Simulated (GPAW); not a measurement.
# HfS (P-6m2) in GPAW: convergence with smearing function

Aim: find how far smearing function must go before the results for HfS settle, at RPBE. This setting moves, with any that are tied to it; all else stays.

All numbers are computed with GPAW 26.7.0; they aren't measurements. Logs are shortened: lines on timing, memory, paths and dates and some standing lists are left out, and cuts for length are marked. The log counts tension as positive stress, the text compression.

## Step 1: The structure

Symmetry: P-6m2, No. 187, hexagonal system. Conventional cell: a = 3.385 Å, b = 3.385 Å, c = 3.429 Å, α = 90.00°, β = 90.00°, γ = 120.00°. Around Hf (site symmetry -6m2) lie 6 S at 2.60 Å. S (site symmetry -6m2) has 6 Hf at 2.60 Å as nearest neighbours.

The cell comes from a database or a generator and needn't be the stable form of this composition.

## Step 2: With smearing function fermi-dirac

File run.py:

```python
from ase.dft.bandgap import bandgap
from ase.io import read, write
from ase.units import GPa
from gpaw import GPAW, PW

atoms = read('POSCAR')

calc = GPAW(mode=PW(600),
            xc='RPBE',
            kpts={'size': (7, 7, 6), 'gamma': True},
            occupations={'name': 'fermi-dirac', 'width': 0.1},
            nbands=19,
            convergence={'density': 1e-05, 'energy': 1e-05},
            maxiter=100,
            txt='gpaw.txt')
atoms.calc = calc
energy = atoms.get_potential_energy()
forces = atoms.get_forces()
stress = atoms.get_stress()
calc.write('gs.gpw')
write('result.traj', atoms)
print(f'Energy: {energy:.6f} eV')
print('Forces (eV/A):')
print(forces.round(4))
print('Stress (GPa):', (stress / GPa).round(3))
print('Fermi level:', round(calc.get_fermi_level(), 4), 'eV')
print(f'Gap: {bandgap(calc)[0]:.4f} eV, direct: {bandgap(calc, direct=True)[0]:.4f} eV')
```

File POSCAR:

```
HfS
1.0
    3.3851959966      0.0000000000      0.0000000000
   -1.6925979983      2.9316657298      0.0000000000
    0.0000000000      0.0000000000      3.4292359600
Hf S
1 1
Direct
    0.0000000000      0.0000000000      0.0000000000
    0.6666666667      0.3333333333      0.5000000000
```

Potentials or basis: the program's PAW data sets (release 1.2.1) made for this functional, pw.

Launch:

```sh
$ OMP_NUM_THREADS=1 python run.py
```

gpaw.txt:

```text
__  _  _
 | _ |_)|_||  |
 |__||  | ||/\| - 26.7.0

Input parameters:
  mode=PW(ecut=600.0),
  convergence={'density': 1e-05, 'energy': 1e-05},
  kpts=MonkhorstPack(size=(7, 7, 6), gamma=True),
  maxiter=100,
  nbands=19,
  occupations=Occupations(name='fermi-dirac', width=0.1),
  xc=XC(name='RPBE')

Diagonalizing LCAO Hamiltonian
Converting LCAO to pw mode

            S

       Hf

Atoms  # Å, Bohr magnetons
|   | symbol |        x |        y |        z |    initial magnetic moments |
|---|--------|----------|----------|----------|-----------------------------|
| 0 |     Hf | 0.000000 | 0.000000 | 0.000000 | ( 0.0000,  0.0000,  0.0000) |
| 1 |      S | 1.692598 | 0.977222 | 1.714618 | ( 0.0000,  0.0000,  0.0000) |

Unit cell  # Å
| periodic |         x |        y |        z |  lengths |     angles |
|----------|-----------|----------|----------|----------|------------|
|      yes |  3.385196 | 0.000000 | 0.000000 | 3.385196 |  90.000000 |
|      yes | -1.692598 | 2.931666 | 0.000000 | 3.385196 |  90.000000 |
|      yes |  0.000000 | 0.000000 | 3.429236 | 3.429236 | 120.000000 |

Number of symmetries: 12
Symmetry operations  # r_c * U_cc + t_c -> r_c
|    | kind |            matrix            |
|----|------|------------------------------|
|  0 |  σ   |  1, 1, 0,  0,-1, 0,  0, 0, 1 |
|  1 |  C2  |  1, 1, 0,  0,-1, 0,  0, 0,-1 |
|  2 |  E   |  1, 0, 0,  0, 1, 0,  0, 0, 1 |
|  3 |  σ   |  1, 0, 0,  0, 1, 0,  0, 0,-1 |
|  4 |  C3  |  0, 1, 0, -1,-1, 0,  0, 0, 1 |
|  5 |  S3  |  0, 1, 0, -1,-1, 0,  0, 0,-1 |
|  6 |  σ   |  0,-1, 0, -1, 0, 0,  0, 0, 1 |
|  7 |  C2  |  0,-1, 0, -1, 0, 0,  0, 0,-1 |
|  8 |  σ   | -1, 0, 0,  1, 1, 0,  0, 0, 1 |
|  9 |  C2  | -1, 0, 0,  1, 1, 0,  0, 0,-1 |
| 10 |  C3  | -1,-1, 0,  1, 0, 0,  0, 0, 1 |
| 11 |  S3  | -1,-1, 0,  1, 0, 0,  0, 0,-1 |

BZ-sampling:
  Number of BZ points: 294
  Number of IBZ points: 32

  Monkhorst-Pack size: [7, 7, 6]
  Monkhorst-Pack shift: [0.0, 0.0, 0.08333333333333333]

K-points  # in reciprocal-cell coordinates
|     |                                coordinates |     weight |
|-----|--------------------------------------------|------------|
|   0 | (  0.00000000,   0.00000000,   0.00000000) | 0.00340136 |
|   1 | (  0.00000000,   0.00000000,   0.16666667) | 0.00680272 |
|   2 | (  0.00000000,   0.00000000,   0.33333333) | 0.00680272 |
|   3 | (  0.00000000,   0.00000000,   0.50000000) | 0.00340136 |
|   4 | (  0.14285714,   0.00000000,   0.00000000) | 0.02040816 |
|   5 | (  0.14285714,   0.00000000,   0.16666667) | 0.04081633 |
|   6 | (  0.14285714,   0.00000000,   0.33333333) | 0.04081633 |
|   7 | (  0.14285714,   0.00000000,   0.50000000) | 0.02040816 |
|   8 | (  0.28571429,  -0.14285714,   0.00000000) | 0.02040816 |
|   9 | (  0.28571429,  -0.14285714,   0.16666667) | 0.04081633 |
| ... |                                            |            |
|  31 | (  0.42857143,   0.42857143,   0.50000000) | 0.02040816 |

Plane wave coefficients: 1153
Cutoff: 600.0 eV

Spin-components: 1 (collinear spins)
Bands:           19
Projectors:      11
Spin-degeneracy: 2
Datatype:        complex128

Parallelization:
  kpt:    1
  domain: 1
  band:   1

Density:
  Valence electrons: 18.0
  Components: 1
  Grid points: [20 20 20]
  Charge: 0.0  # |e|

Potential:
  Grid points: [20 20 20]

species:
  Hf:
    name:    Hafnium
    Z:       72.0
    valence: 12
    core:    60
    charge:  0.0  # [|e|]
    compensation charges:
      type: gauss
      rc: 0.41  # [Å]
      lmax: 2
    cutoffs:
      filter: 2.36  # [Å]
      core: 4.02  # [Å]
    projectors
    | kind |    occ | energy [eV] | rcut [Å] |
    |------|--------|-------------|----------|
    |   5s |  2.000 |     -66.835 |    1.397 |
    |   6s |  2.000 |      -5.043 |    1.397 |
    |   5p |  6.000 |     -35.601 |    1.307 |
    |   6p |  0.000 |      -1.407 |    1.307 |
    |   5d |  2.000 |      -2.651 |    1.334 |
    |    d |        |      24.560 |    1.334 |

    Using partial waves for Hf as LCAO basis

  S:
    name:    Sulfur
    Z:       16.0
    valence: 6
    core:    10
    charge:  0.0  # [|e|]
    compensation charges:
      type: gauss
      rc: 0.24  # [Å]
      lmax: 2
    cutoffs:
      filter: 1.77  # [Å]
      core: 1.66  # [Å]
    projectors
    | kind |    occ | energy [eV] | rcut [Å] |
    |------|--------|-------------|----------|
    |   3s |  2.000 |     -17.247 |    0.974 |
    |   3p |  4.000 |      -6.991 |    0.979 |
    |    s |        |       9.964 |    0.974 |
    |    p |        |      20.220 |    0.979 |
    |    d |        |       0.000 |    0.900 |

    Using partial waves for S as LCAO basis

Reference energy: -420760.320724  # eV

eigensolver:
  PPCG
  Converge bands: occupied
  niter=2

density mixing:
  MSR1-Mixer
  Pratt-step length: 0.05
  Maximum mixing coefficient: 0.75
  Old densities: 10
  SVD Regularization: 0.005
  Good broyden scale: 1.0
  Trust region scale: 1.0
  Backstep threshold: 4.0
  History deletion threshold: 6.0
  Fourier metric: weight=20.0, sigma=0.015

occupation numbers:
  Fermi-Dirac:
    width: 0.1000  # eV

poisson solver:
  ecut: 4800.0  # eV

xc functional:
  name: RPBE with 2 nearest neighbor stencil

convergence criteria:
- Maximum integral of absolute [dens]ity change: 1e-05 electrons / valence electron
- Maximum [total energy] change in last 3 cyles: 1e-05 eV / valence electron
- Maximum integral of absolute [eigenst]ate change: 4e-08 eV^2 / valence electron
maximum number of iterations: 100

SCF iterations
|iter     | |      energy | eigst |  dens |
|---------|-|-------------|-------|-------|
|iter:   1| |  -13.765888 | +0.18 |       |
|iter:   2| |  -13.757516 | -1.97 | -1.29 |
|iter:   3| |  -13.713183 | -2.08 | -1.32 |
|iter:   4| |  -13.722028 | -3.22 | -1.84 |
|iter:   5| |  -13.723387 | -3.84 | -2.27 |
|iter:   6| |  -13.723443 | -5.23 | -3.00 |
|iter:   7| |  -13.723446c| -6.77 | -3.71 |
|iter:   8| |  -13.723446c| -7.91c| -4.31 |
|iter:   9| |  -13.723446c| -8.40c| -5.20c|

Converged in 9 steps
Energy contributions relative to reference atoms: (reference = -420760.320724)

Energy contributions:
  Kinetic:          16.729394
  Coulomb:         -15.412177
  Zero:             -0.378447
  External:          0.000000
  Xc:              -14.657342
  Entropy:          -0.009747
  Spinorbit:         0.000000
  ----------------------------
  Free energy:     -13.728320
  Extrapolated:    -13.723446

dipole moment: (-4.520526, -11.512699, -12.389667)  # |e|*Ang

Fermi level: 11.896
Eigenvalues  # (at kpt = [0.000, 0.000, 0.000])
| band index |      eig [eV] | occ [0-2] |
|------------|---------------|-----------|
|          0 |       -50.729 |     2.000 |
|          1 |       -19.673 |     2.000 |
|          2 |       -19.412 |     2.000 |
|          3 |       -19.412 |     2.000 |
|          4 |        -4.559 |     2.000 |
|          5 |         7.747 |     2.000 |
[... 9 lines left out ...]
|         15 |        19.919 |     0.000 |
|         16 |        19.919 |     0.000 |
|        ... |               |           |
|         18 |        23.932 |     0.000 |

No gap
No difference between direct/indirect transitions

Forces  # eV/Ang
|       x |       y |       z |
|---------|---------|---------|
| 0.00000 | 0.00000 | 0.00000 |  # Hf   0
| 0.00000 | 0.00000 | 0.00000 |  # S    1

Stress tensor  # eV/Ang^3
|         x |         y |         z |
|-----------|-----------|-----------|
| -0.034306 | -0.000000 |  0.000000 |
|  0.000000 | -0.034306 |  0.000000 |
|  0.000000 |  0.000000 | -0.041176 |

# Writing to gs.gpw (mode='')
```

stdout:

```text
Energy: -13.723446 eV
Forces (eV/A):
[[0. 0. 0.]
 [0. 0. 0.]]
Stress (GPa): [-5.496 -5.496 -6.597  0.     0.    -0.   ]
Fermi level: 11.8961 eV
Gap: 0.0000 eV, direct: 0.0000 eV
```

Wall time 11 s (1 thread of Arm Neoverse V1, shared host); peak memory 0.15 GiB.

What came out:

```
Free energy            : -13.7283 eV
Pressure               : 5.9 GPa
Band gap on the k mesh : none (metal or under the smearing width)
```

## Step 3: With smearing function gaussian

run.py: that of step 2 with these lines changed.

```diff
@@ -10,3 +10,3 @@
             kpts={'size': (7, 7, 6), 'gamma': True},
-            occupations={'name': 'fermi-dirac', 'width': 0.1},
+            occupations={'name': 'methfessel-paxton', 'order': 0, 'width': 0.1},
             nbands=19,
```

POSCAR is that of step 2.

Potentials or basis: the program's PAW data sets (release 1.2.1) made for this functional, pw.

Launch:

```sh
$ OMP_NUM_THREADS=1 python run.py
```

It took 11 s on 1 thread of Arm Neoverse V1, shared host; peak memory 0.15 GiB.

It converged, with:

```
Free energy            : -13.7237 eV
Pressure               : 5.9 GPa
Band gap on the k mesh : none (metal or under the smearing width)
```

## Step 4: With smearing function marzari-vanderbilt

run.py: that of step 3 with these lines changed.

```diff
@@ -10,3 +10,3 @@
             kpts={'size': (7, 7, 6), 'gamma': True},
-            occupations={'name': 'methfessel-paxton', 'order': 0, 'width': 0.1},
+            occupations={'name': 'marzari-vanderbilt', 'width': 0.1},
             nbands=19,
```

POSCAR is that of step 3.

Launch:

```sh
$ OMP_NUM_THREADS=1 python run.py
```

Wall time 11 s (1 thread of Arm Neoverse V1, shared host); peak memory 0.15 GiB.

Results (log left out):

| Property | Result |
| --- | --- |
| Free energy | -13.7226 eV |
| Pressure | 5.9 GPa |
| Band gap on the k mesh | none (metal or under the smearing width) |

## Step 5: With smearing function methfessel-paxton

run.py: that of step 4 with these lines changed.

```diff
@@ -10,3 +10,3 @@
             kpts={'size': (7, 7, 6), 'gamma': True},
-            occupations={'name': 'marzari-vanderbilt', 'width': 0.1},
+            occupations={'name': 'methfessel-paxton', 'width': 0.1, 'order': 1},
             nbands=19,
```

POSCAR is that of step 4.

Launch:

```sh
$ OMP_NUM_THREADS=1 python run.py
```

It took 11 s on 1 thread of Arm Neoverse V1, shared host; peak memory 0.15 GiB.

Results (log left out):

| Item | Value |
| --- | --- |
| Free energy | -13.7226 eV |
| Pressure | 5.9 GPa |
| Band gap on the k mesh | none (metal or under the smearing width) |

## Step 6: With smearing function tetrahedron-method

run.py: that of step 5 with these lines changed.

```diff
@@ -10,3 +10,3 @@
             kpts={'size': (7, 7, 6), 'gamma': True},
-            occupations={'name': 'methfessel-paxton', 'width': 0.1, 'order': 1},
+            occupations={'name': 'tetrahedron-method'},
             nbands=19,
```

POSCAR is that of step 5.

Potentials or basis: the program's PAW data sets (release 1.2.1) made for this functional, pw.

Launch:

```sh
$ OMP_NUM_THREADS=1 python run.py
```

Run time: 11 s. Hardware: 1 thread of Arm Neoverse V1, shared host; peak memory 0.15 GiB.

Results (log left out):

| Quantity | Value |
| --- | --- |
| Free energy | -13.7217 eV |
| Pressure | 5.9 GPa |
| Band gap on the k mesh | none (metal or under the smearing width) |

## Step 7: With smearing function improved-tetrahedron-method

run.py: that of step 6 with these lines changed.

```diff
@@ -10,3 +10,3 @@
             kpts={'size': (7, 7, 6), 'gamma': True},
-            occupations={'name': 'tetrahedron-method'},
+            occupations={'name': 'improved-tetrahedron-method'},
             nbands=19,
```

POSCAR is that of step 6.

Launch:

```sh
$ OMP_NUM_THREADS=1 python run.py
```

Run time: 11 s. Hardware: 1 thread of Arm Neoverse V1, shared host; peak memory 0.15 GiB.

The run converged. Its results:

```yaml
Free_energy: -13.7226 eV
Pressure: 5.9 GPa
Band_gap_on_the_k_mesh: none (metal or under the smearing width)
```

## Step 8: With smearing function fixed

run.py: that of step 7 with these lines changed.

```diff
@@ -10,3 +10,3 @@
             kpts={'size': (7, 7, 6), 'gamma': True},
-            occupations={'name': 'improved-tetrahedron-method'},
+            occupations={'width': 0.0},
             nbands=19,
```

POSCAR is that of step 7.

Launch:

```sh
$ OMP_NUM_THREADS=1 python run.py
```

Wall time 11 s (1 thread of Arm Neoverse V1, shared host); peak memory 0.15 GiB.

Results (log left out):

- Free energy: -13.7223 eV
- Pressure: 5.9 GPa
- Band gap on the k mesh: none (metal or under the smearing width)

## Step 9: Summary

```csv
smearing function,"energy less the tightest run, at zero smearing (meV/atom)",pressure (GPa),SCF cycles,CPU time (s),peak memory (GiB)
fermi-dirac,-0.57,5.86,9,11,0.15
gaussian,-0.12,5.88,9,11,0.15
marzari-vanderbilt,-0.13,5.89,9,11,0.15
methfessel-paxton,-0.06,5.90,9,11,0.15
tetrahedron-method,0.29,5.93,9,11,0.15
improved-tetrahedron-method,-0.13,5.92,9,11,0.15
fixed,0.00,5.93,9,11,0.15
```

Against the tightest run, the energy stays within 1 meV/atom from fermi-dirac on; the pressure stays within 0.1 GPa from fermi-dirac on. Narrower smearing needs a denser k mesh, so at a fixed mesh the narrowest width isn't the most accurate. The tightest run that finished is the yardstick and may itself not be fully converged.
